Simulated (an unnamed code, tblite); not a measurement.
# ZnCl₂ with GFN2-xTB from a Python script

These are simulated results from tblite 0.8.0, not measurements. The cell began as a measured structure and was relaxed with r2SCAN in plane waves (unnamed code). All runs are without spin polarisation.

Space group I-42d (No. 122), tetragonal; a = 5.527 Å, c = 10.152 Å in the conventional setting, 25.84 Å³ an atom. Around Zn lie 4 Cl at 2.28 Å; around Cl lie 2 Zn at 2.28 Å.

tblite solves periodic systems at the zone centre alone, so the script builds a cluster of 2×2×1 conventional cells (48 atoms), which folds in a coarse mesh of k points.

The script, run.py:

```python
import json
from ase import Atoms
from ase.build import make_supercell
from ase.units import Bohr, GPa, Hartree
from tblite.interface import Calculator

atoms = Atoms(['Zn', 'Zn', 'Cl', 'Cl', 'Cl', 'Cl'],
              cell=[[-2.7635619, 2.7635619, 5.07607632], [2.7635619, -2.7635619, 5.07607632], [2.7635619, 2.7635619, -5.07607632]],
              scaled_positions=[[0.0, 0.0, 0.0], [0.75, 0.25, 0.5], [0.375, 0.358203511, 0.483203511], [0.641796489, 0.125, 0.016796489], [0.875, 0.891796489, 0.516796489], [0.108203511, 0.625, -0.016796489]],
              pbc=True)
cluster = make_supercell(atoms, [[0, 2, 2], [2, 0, 2], [1, 1, 0]])
calc = Calculator('GFN2-xTB', cluster.numbers, cluster.positions / Bohr, lattice=cluster.cell[:] / Bohr, periodic=cluster.pbc)
calc.set('temperature', 0.02 / Hartree)
calc.set('max-iter', 150)
res = calc.singlepoint()
levels = res.get('orbital-energies') * Hartree
nv = round(res.get('orbital-occupations').sum() / 2)
cells = len(cluster) // len(atoms)
out = {'energy_per_cell': res.get('energy') * Hartree / cells, 'homo': levels[nv - 1], 'lumo': levels[nv],
       'stress': (-res.get('virial') * Hartree / cluster.get_volume() / GPa).tolist(), 'charges': res.get('charges')[:len(atoms)].tolist(), 'electrons': 2 * nv / cells}
json.dump(out, open('results.json', 'w'))
for key, value in out.items():
    print(key, value)
```

Command: `python run.py`.

What it printed:

```
------------------------------------------------------------
  cycle        total energy    energy error   density error
------------------------------------------------------------
      1     -149.4934103015  -1.4957673E+02   3.5871982E-01
      2     -156.9005948009  -7.4071845E+00   2.1169365E-01
      3     -156.9860767234  -8.5481922E-02   1.1533270E-01
      4     -156.8623276131   1.2374911E-01   5.0853780E-02
      5     -157.0236228328  -1.6129522E-01   1.4689099E-02
      6     -157.0257611185  -2.1382857E-03   7.8207185E-03
      7     -157.0280471183  -2.2859998E-03   4.1440420E-03
      8     -157.0287600153  -7.1289703E-04   1.3644735E-03
      9     -157.0287946898  -3.4674511E-05   6.0606358E-04
     10     -157.0288179548  -2.3265041E-05   2.3422391E-04
     11     -157.0288220910  -4.1361531E-06   5.3572347E-05
     12     -157.0288222793  -1.8831358E-07   2.1297028E-05
     13     -157.0288223025  -2.3240062E-08   1.1468783E-05
------------------------------------------------------------

energy_per_cell -534.1214875783031
homo -12.296173952175677
lumo -7.579073674388714
stress [[-1.7232635689493596, -9.369137183210106e-08, 5.7952189599803584e-08], [-9.369137180761218e-08, -1.7232635578824358, 2.6362033560859635e-08], [5.795218964552672e-08, 2.636203358673368e-08, -1.5704904128843309]]
charges [0.288183401197583, 0.28818287308489154, -0.1440924962350211, -0.14409144566962806, -0.1440924141961011, -0.14409160685351335]
electrons 32.0
```

The cycle table is in hartree for the whole cluster, and the lines after it are in eV (the energy for one cell). The printed stress is in GPa and positive in compression, and the pressure is its mean diagonal.

GFN2-xTB gives a gap of 4.72 eV. On the same cell, plane-wave PBE (unnamed code, 6×6×6 k points and the special points) gives a gap of 4.13 eV and r2SCAN a gap of 4.73 eV; on shared hosts these took about 17 and 40 core-seconds on the 6-atom cell. Semilocal gaps usually lie below measured ones. xTB was fitted to molecules, so gaps, charges and pressures of solids can be far off, and the gap also depends on the size of the cluster.

The same script was run on cells scaled at fixed shape and fractional coordinates:

```
volume (Å³/atom)  energy (meV/atom)  pressure (GPa, positive in compression)  gap (eV)
           22.74                1.3                                     2.29      5.90
           24.29               -8.7                                    -0.05      5.26
           25.84                0.0                                    -1.67      4.72
           27.40               22.1                                    -2.86      4.25
           28.95               54.2                                    -3.73      3.85
```

A Birch-Murnaghan fit puts the minimum at 24.27 Å³/atom, 6.1 % below the given cell, with a bulk modulus of 30 GPa at fixed shape.

xTB was fitted mostly to molecules, and a small cluster samples few k points, so gaps, pressures and kinks along a curve can be far from a solid's.
